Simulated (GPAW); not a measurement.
# CsAu (Pm-3m) in GPAW: reference runs

How does CsAu come out in PBE? The cell is run as given and disturbed.

All numbers are computed with GPAW 26.7.0; they aren't measurements. Logs are shortened: lines on timing, memory, paths and dates and some standing lists are left out, and cuts for length are marked. The log counts tension as positive stress, the text compression.

## Step 1: Starting point

Symmetry: Pm-3m, No. 221, cubic system. The conventional cell has a = 4.258 Å, b = 4.258 Å, c = 4.258 Å, α = 90.00°, β = 90.00°, γ = 90.00°. Au (site symmetry m-3m) has 8 Cs at 3.69 Å as nearest neighbours. Cs (site symmetry m-3m) has 8 Au at 3.69 Å as nearest neighbours.

## Step 2: Single point, PBE

Contents of run.py:

```python
from ase import Atoms
from ase.dft.bandgap import bandgap
from ase.io import write
from ase.units import Bohr, GPa
from gpaw import GPAW, PW
from gpaw.elf import elf_from_dft_calculation

atoms = Atoms(['Au', 'Cs'],
              cell=[[4.258, 0.0, 0.0],
                    [0.0, 4.258, 0.0],
                    [0.0, 0.0, 4.258]],
              scaled_positions=[[0.0, 0.0, 0.0],
                                [0.5, 0.5, 0.5]],
              pbc=True)

calc = GPAW(mode=PW(600),
            xc='PBE',
            kpts={'size': (6, 6, 6), 'gamma': True},
            occupations={'name': 'fermi-dirac', 'width': 0.05},
            nbands=20,
            convergence={'density': 1e-05, 'energy': 1e-05},
            maxiter=150,
            txt='gpaw.txt')
atoms.calc = calc
energy = atoms.get_potential_energy()
forces = atoms.get_forces()
stress = atoms.get_stress()
calc.write('gs.gpw')
write('result.traj', atoms)
print(f'Energy: {energy:.6f} eV')
print('Forces (eV/A):')
print(forces.round(4))
print('Stress (GPa):', (stress / GPa).round(3))
print('Fermi level:', round(calc.get_fermi_level(), 4), 'eV')
print(f'Gap: {bandgap(calc)[0]:.4f} eV, direct: {bandgap(calc, direct=True)[0]:.4f} eV')

# fields on the real-space grid
write('density.cube', atoms, data=calc.get_pseudo_density() * Bohr**3)
write('potential.cube', atoms, data=calc.get_electrostatic_potential())
write('elf.cube', atoms, data=elf_from_dft_calculation(calc).data)
```

Potentials or basis: GPAW PAW data sets (gpaw-data 1.2.1), pw.

The run is started by

```sh
> OMP_NUM_THREADS=1 python run.py
```

gpaw.txt:

```text
__  _  _
 | _ |_)|_||  |
 |__||  | ||/\| - 26.7.0

Input parameters:
  mode=PW(ecut=600.0),
  convergence={'density': 1e-05, 'energy': 1e-05},
  kpts=MonkhorstPack(size=(6, 6, 6), gamma=True),
  maxiter=150,
  nbands=20,
  occupations=Occupations(name='fermi-dirac', width=0.05),
  xc=XC(name='PBE')

Diagonalizing LCAO Hamiltonian
Converting LCAO to pw mode
    .---------.
   /|         |
  / |         |
 *  |         |
 |  |  Cs     |
 |  .---------.
 | /         /
 |/         /
 Au--------*

Atoms  # Å, Bohr magnetons
|   | symbol |        x |        y |        z |    initial magnetic moments |
|---|--------|----------|----------|----------|-----------------------------|
| 0 |     Au | 0.000000 | 0.000000 | 0.000000 | ( 0.0000,  0.0000,  0.0000) |
| 1 |     Cs | 2.129000 | 2.129000 | 2.129000 | ( 0.0000,  0.0000,  0.0000) |

Unit cell  # Å
| periodic |        x |        y |        z |  lengths |    angles |
|----------|----------|----------|----------|----------|-----------|
|      yes | 4.258000 | 0.000000 | 0.000000 | 4.258000 | 90.000000 |
|      yes | 0.000000 | 4.258000 | 0.000000 | 4.258000 | 90.000000 |
|      yes | 0.000000 | 0.000000 | 4.258000 | 4.258000 | 90.000000 |

Number of symmetries: 48
Symmetry operations  # r_c * U_cc + t_c -> r_c
|    | kind |            matrix            |
|----|------|------------------------------|
|  0 |  E   |  1, 0, 0,  0, 1, 0,  0, 0, 1 |
|  1 |  σ   |  1, 0, 0,  0, 1, 0,  0, 0,-1 |
|  2 |  σ   |  1, 0, 0,  0, 0, 1,  0, 1, 0 |
|  3 |  C4  |  1, 0, 0,  0, 0, 1,  0,-1, 0 |
|  4 |  C4  |  1, 0, 0,  0, 0,-1,  0, 1, 0 |
|  5 |  σ   |  1, 0, 0,  0, 0,-1,  0,-1, 0 |
|  6 |  σ   |  1, 0, 0,  0,-1, 0,  0, 0, 1 |
|  7 |  C2  |  1, 0, 0,  0,-1, 0,  0, 0,-1 |
|  8 |  σ   |  0, 1, 0,  1, 0, 0,  0, 0, 1 |
|  9 |  C2  |  0, 1, 0,  1, 0, 0,  0, 0,-1 |
| 10 |  C3  |  0, 1, 0,  0, 0, 1,  1, 0, 0 |
| 11 |  S6  |  0, 1, 0,  0, 0, 1, -1, 0, 0 |
| 12 |  S6  |  0, 1, 0,  0, 0,-1,  1, 0, 0 |
| 13 |  C3  |  0, 1, 0,  0, 0,-1, -1, 0, 0 |
| 14 |  C4  |  0, 1, 0, -1, 0, 0,  0, 0, 1 |
| 15 |  S4  |  0, 1, 0, -1, 0, 0,  0, 0,-1 |
| 16 |  C3  |  0, 0, 1,  1, 0, 0,  0, 1, 0 |
| 17 |  S6  |  0, 0, 1,  1, 0, 0,  0,-1, 0 |
| 18 |  σ   |  0, 0, 1,  0, 1, 0,  1, 0, 0 |
| 19 |  C4  |  0, 0, 1,  0, 1, 0, -1, 0, 0 |
| 20 |  C2  |  0, 0, 1,  0,-1, 0,  1, 0, 0 |
| 21 |  S4  |  0, 0, 1,  0,-1, 0, -1, 0, 0 |
| 22 |  S6  |  0, 0, 1, -1, 0, 0,  0, 1, 0 |
| 23 |  C3  |  0, 0, 1, -1, 0, 0,  0,-1, 0 |
| 24 |  S6  |  0, 0,-1,  1, 0, 0,  0, 1, 0 |
| 25 |  C3  |  0, 0,-1,  1, 0, 0,  0,-1, 0 |
| 26 |  C4  |  0, 0,-1,  0, 1, 0,  1, 0, 0 |
| 27 |  σ   |  0, 0,-1,  0, 1, 0, -1, 0, 0 |
| 28 |  S4  |  0, 0,-1,  0,-1, 0,  1, 0, 0 |
| 29 |  C2  |  0, 0,-1,  0,-1, 0, -1, 0, 0 |
| 30 |  C3  |  0, 0,-1, -1, 0, 0,  0, 1, 0 |
| 31 |  S6  |  0, 0,-1, -1, 0, 0,  0,-1, 0 |
| 32 |  C4  |  0,-1, 0,  1, 0, 0,  0, 0, 1 |
| 33 |  S4  |  0,-1, 0,  1, 0, 0,  0, 0,-1 |
| 34 |  S6  |  0,-1, 0,  0, 0, 1,  1, 0, 0 |
| 35 |  C3  |  0,-1, 0,  0, 0, 1, -1, 0, 0 |
| 36 |  C3  |  0,-1, 0,  0, 0,-1,  1, 0, 0 |
| 37 |  S6  |  0,-1, 0,  0, 0,-1, -1, 0, 0 |
| 38 |  σ   |  0,-1, 0, -1, 0, 0,  0, 0, 1 |
| 39 |  C2  |  0,-1, 0, -1, 0, 0,  0, 0,-1 |
| 40 |  σ   | -1, 0, 0,  0, 1, 0,  0, 0, 1 |
| 41 |  C2  | -1, 0, 0,  0, 1, 0,  0, 0,-1 |
| 42 |  C2  | -1, 0, 0,  0, 0, 1,  0, 1, 0 |
| 43 |  S4  | -1, 0, 0,  0, 0, 1,  0,-1, 0 |
| 44 |  S4  | -1, 0, 0,  0, 0,-1,  0, 1, 0 |
| 45 |  C2  | -1, 0, 0,  0, 0,-1,  0,-1, 0 |
| 46 |  C2  | -1, 0, 0,  0,-1, 0,  0, 0, 1 |
| 47 |  i   | -1, 0, 0,  0,-1, 0,  0, 0,-1 |

BZ-sampling:
  Number of BZ points: 216
  Number of IBZ points: 20

  Monkhorst-Pack size: [6, 6, 6]
  Monkhorst-Pack shift: [0.08333333333333333, 0.08333333333333333, 0.08333333333333333]

K-points  # in reciprocal-cell coordinates
|     |                                coordinates |     weight |
|-----|--------------------------------------------|------------|
|   0 | (  0.00000000,   0.00000000,   0.00000000) | 0.00462963 |
|   1 | (  0.16666667,   0.00000000,   0.00000000) | 0.02777778 |
|   2 | (  0.16666667,   0.16666667,   0.00000000) | 0.05555556 |
|   3 | (  0.16666667,   0.16666667,   0.16666667) | 0.03703704 |
|   4 | (  0.33333333,   0.00000000,   0.00000000) | 0.02777778 |
|   5 | (  0.33333333,   0.16666667,   0.00000000) | 0.11111111 |
|   6 | (  0.33333333,   0.16666667,   0.16666667) | 0.11111111 |
|   7 | (  0.33333333,   0.33333333,   0.00000000) | 0.05555556 |
|   8 | (  0.33333333,   0.33333333,   0.16666667) | 0.11111111 |
|   9 | (  0.33333333,   0.33333333,   0.33333333) | 0.03703704 |
| ... |                                            |            |
|  19 | (  0.50000000,   0.50000000,   0.50000000) | 0.00462963 |

Plane wave coefficients: 2601
Cutoff: 600.0 eV

Spin-components: 1 (collinear spins)
Bands:           20
Projectors:      11
Spin-degeneracy: 2
Datatype:        complex128

Parallelization:
  kpt:    1
  domain: 1
  band:   1

Density:
  Valence electrons: 20.0
  Components: 1
  Grid points: [25 25 25]
  Charge: 0.0  # |e|

Potential:
  Grid points: [25 25 25]

species:
  Au:
    name:    Gold
    Z:       79.0
    valence: 11
    core:    68
    charge:  0.0  # [|e|]
    compensation charges:
      type: gauss
      rc: 0.42  # [Å]
      lmax: 2
    cutoffs:
      filter: 2.33  # [Å]
      core: 2.81  # [Å]
    projectors
    | kind |    occ | energy [eV] | rcut [Å] |
    |------|--------|-------------|----------|
    |   6s |  1.000 |      -5.728 |    1.323 |
    |   6p |  0.000 |      -0.775 |    1.323 |
    |   5d | 10.000 |      -6.891 |    1.323 |
    |    s |        |      21.484 |    1.323 |
    |    p |        |      26.436 |    1.323 |
    |    d |        |      20.321 |    1.323 |

    Using partial waves for Au as LCAO basis

  Cs:
    name:    Caesium
    Z:       55.0
    valence: 9
    core:    46
    charge:  0.0  # [|e|]
    compensation charges:
      type: gauss
      rc: 0.33  # [Å]
      lmax: 2
    cutoffs:
      filter: 2.06  # [Å]
      core: 2.51  # [Å]
    projectors
    | kind |    occ | energy [eV] | rcut [Å] |
    |------|--------|-------------|----------|
    |   5s |  2.000 |     -26.706 |    1.164 |
    |   6s |  1.000 |      -2.085 |    1.164 |
    |   5p |  6.000 |     -13.523 |    1.058 |
    |    p |        |      13.688 |    1.058 |
    |    d |        |       0.000 |    1.058 |

    Using partial waves for Cs as LCAO basis

Reference energy: -728398.347595  # eV

eigensolver:
  PPCG
  Converge bands: occupied
  niter=2

density mixing:
  MSR1-Mixer
  Pratt-step length: 0.05
  Maximum mixing coefficient: 0.75
  Old densities: 10
  SVD Regularization: 0.005
  Good broyden scale: 1.0
  Trust region scale: 1.0
  Backstep threshold: 4.0
  History deletion threshold: 6.0
  Fourier metric: weight=20.0, sigma=0.015

occupation numbers:
  Fermi-Dirac:
    width: 0.0500  # eV

poisson solver:
  ecut: 4800.0  # eV

xc functional:
  name: PBE with 2 nearest neighbor stencil

convergence criteria:
- Maximum integral of absolute [dens]ity change: 1e-05 electrons / valence electron
- Maximum [total energy] change in last 3 cyles: 1e-05 eV / valence electron
- Maximum integral of absolute [eigenst]ate change: 4e-08 eV^2 / valence electron
maximum number of iterations: 150

SCF iterations
|iter     | |      energy | eigst |  dens |
|---------|-|-------------|-------|-------|
|iter:   1| |   -4.962430 | -0.44 |       |
|iter:   2| |   -4.912444 | -2.78 | -1.22 |
|iter:   3| |   -4.635264 | -2.04 | -1.25 |
|iter:   4| |   -4.629535 | -3.56 | -1.96 |
|iter:   5| |   -4.629232 | -4.17 | -2.25 |
|iter:   6| |   -4.629305 | -4.60 | -2.70 |
|iter:   7| |   -4.629322c| -6.01 | -3.33 |
|iter:   8| |   -4.629323c| -6.94 | -3.94 |
|iter:   9| |   -4.629323c| -7.72c| -4.73 |
|iter:  10| |   -4.629323c| -8.49c| -5.38c|

Converged in 10 steps
Energy contributions relative to reference atoms: (reference = -728398.347595)

Energy contributions:
  Kinetic:          -5.738301
  Coulomb:           4.800377
  Zero:              0.078414
  External:          0.000000
  Xc:               -3.769812
  Entropy:          -0.000002
  Spinorbit:         0.000000
  ----------------------------
  Free energy:      -4.629324
  Extrapolated:     -4.629323

dipole moment: (-14.733058, -14.733058, -14.733058)  # |e|*Ang

Fermi level: 4.879
Eigenvalues  # (at kpt = [0.000, 0.000, 0.000])
| band index |      eig [eV] | occ [0-2] |
|------------|---------------|-----------|
|          0 |       -17.074 |     2.000 |
|        ... |               |           |
|          2 |        -3.665 |     2.000 |
|          3 |        -3.665 |     2.000 |
|          4 |         1.384 |     2.000 |
|          5 |         1.867 |     2.000 |
|          6 |         1.867 |     2.000 |
|          7 |         2.279 |     2.000 |
|          8 |         2.279 |     2.000 |
|          9 |         2.279 |     2.000 |
|         10 |         8.427 |     0.000 |
|         11 |         8.427 |     0.000 |
|         12 |        10.972 |     0.000 |
|         13 |        10.972 |     0.000 |
|         14 |        10.972 |     0.000 |
|         15 |        12.615 |     0.000 |
|         16 |        12.615 |     0.000 |
|         17 |        12.615 |     0.000 |
|        ... |               |           |
|         19 |        16.559 |     0.000 |

Gap: 0.910 eV
Transition (v -> c):
  (s=0, k=19, n=9, [0.50, 0.50, 0.50]) -> (s=0, k=10, n=10, [0.50, 0.00, 0.00])
Direct/indirect transitions are different
Direct gap: 1.513 eV
Transition at: (s=0, k=19, n=9, [0.50, 0.50, 0.50])

Forces  # eV/Ang
|       x |        y |        z |
|---------|----------|----------|
| 0.00000 | -0.00000 |  0.00000 |  # Au   0
| 0.00000 |  0.00000 | -0.00000 |  # Cs   1

Stress tensor  # eV/Ang^3
|         x |         y |         z |
|-----------|-----------|-----------|
| -0.006844 | -0.000000 |  0.000000 |
| -0.000000 | -0.006844 |  0.000000 |
|  0.000000 |  0.000000 | -0.006844 |

# Writing to gs.gpw (mode='')
```

Wall time 14 s (1 thread of Arm Neoverse V2, shared host); peak memory 0.17 GiB.

What came out:

```
Free energy            : -4.6293 eV
Pressure               : 1.1 GPa
Band gap on the k mesh : 0.91 eV, indirect (least direct gap 1.51 eV)
```

Levels at points of the mesh, in eV from the valence-band top:
| k point | band 6 | band 7 | band 8 | band 9 | band 10 | band 11 | band 12 | band 13 | band 14 | band 15 |
| --- | --- | --- | --- | --- | --- | --- | --- | --- | --- | --- |
| (0.00, 0.00, 0.00) | -2.58 | -2.58 | -2.17 | -2.17 | -2.17 | 3.98 | 3.98 | 6.52 | 6.52 | 6.52 |
| (0.50, 0.00, 0.00) | -2.20 | -2.15 | -2.15 | -2.14 | -0.92 | 0.91 | 3.97 | 4.42 | 4.42 | 8.02 |
| (0.50, 0.50, 0.00) | -2.47 | -2.33 | -2.33 | -1.95 | -1.19 | 3.50 | 3.50 | 4.43 | 6.70 | 6.70 |
| (0.50, 0.50, 0.50) | -2.15 | -2.15 | -1.94 | -1.94 | 0.00 | 1.51 | 1.51 | 1.51 | 9.13 | 9.13 |

Caveat: with these Cu and Au data sets, volumes or pressures lay over 1.5 % or 2 GPa off other programs in two to four cells of ten; spin-orbit coupling is left out, which moves the levels of the heavy elements. A k mesh can miss the band edges.

## Step 3: Single point, PBE (atoms moved at random, drawn with an rms of 0.05 Å)

Contents of run.py:

```python
from ase.dft.bandgap import bandgap
from ase.io import read, write
from ase.units import GPa
from gpaw import GPAW, PW

atoms = read('POSCAR')

calc = GPAW(mode=PW(600),
            xc='PBE',
            kpts={'size': (6, 6, 6), 'gamma': True},
            occupations={'name': 'fermi-dirac', 'width': 0.05},
            nbands=20,
            convergence={'density': 1e-05, 'energy': 1e-05},
            maxiter=150,
            txt='gpaw.txt')
atoms.calc = calc
energy = atoms.get_potential_energy()
forces = atoms.get_forces()
stress = atoms.get_stress()
calc.write('gs.gpw')
write('result.traj', atoms)
print(f'Energy: {energy:.6f} eV')
print('Forces (eV/A):')
print(forces.round(4))
print('Stress (GPa):', (stress / GPa).round(3))
print('Fermi level:', round(calc.get_fermi_level(), 4), 'eV')
print(f'Gap: {bandgap(calc)[0]:.4f} eV, direct: {bandgap(calc, direct=True)[0]:.4f} eV')
```

Contents of POSCAR:

```
CsAu
1.0
    4.2580000000      0.0000000000      0.0000000000
    0.0000000000      4.2580000000      0.0000000000
    0.0000000000      0.0000000000      4.2580000000
Au Cs
1 1
Direct
   -0.0094230000     -0.0049840000      0.0034270000
    0.5016860000      0.5057980000      0.4897180000
```

Potentials or basis: GPAW PAW data sets (gpaw-data 1.2.1), pw.

The run is started by

```sh
> OMP_NUM_THREADS=1 python run.py
```

Run time: 63 s. Hardware: 1 thread of Arm Neoverse V2, shared host; peak memory 0.29 GiB.

The run converged. Its results:

| Property | Result |
| --- | --- |
| Free energy | -4.6255 eV |
| Pressure | 1.1 GPa |
| Largest force | 0.086 eV/Å |
| Band gap on the k mesh | 0.93 eV, indirect (least direct gap 1.53 eV) |

Forces in eV/Å, atoms in the order of the input:
```
Au   0.046  0.045 -0.057
Cs  -0.047 -0.045  0.057
```

Levels at points of the mesh, in eV from the valence-band top:
```
           k point  band 7  band 8  band 9  band 10  band 11  band 12  band 13  band 14
(0.00, 0.00, 0.00)   -2.57   -2.16   -2.16    -2.16     3.98     3.98     6.53     6.55
(0.00, 0.00, 0.50)   -2.14   -2.14   -2.13    -0.91     0.93     3.99     4.44     4.44
(0.00, 0.50, 0.00)   -2.14   -2.14   -2.13    -0.91     0.93     3.99     4.44     4.44
(0.00, 0.50, 0.50)   -2.32   -2.32   -1.94    -1.18     3.51     3.52     4.45     6.68
(0.50, 0.00, 0.00)   -2.14   -2.14   -2.13    -0.91     0.93     3.99     4.44     4.44
(0.50, 0.00, 0.50)   -2.32   -2.32   -1.94    -1.18     3.51     3.52     4.45     6.68
(0.50, 0.50, 0.00)   -2.32   -2.32   -1.94    -1.18     3.51     3.52     4.45     6.69
(0.50, 0.50, 0.50)   -2.14   -1.93   -1.93     0.00     1.53     1.53     1.55     9.12
```

Caveat: with these Cu and Au data sets, volumes or pressures lay over 1.5 % or 2 GPa off other programs in two to four cells of ten; spin-orbit coupling is left out, which moves the levels of the heavy elements. A k mesh can miss the band edges.

(Part 1 of 2 ends here.)
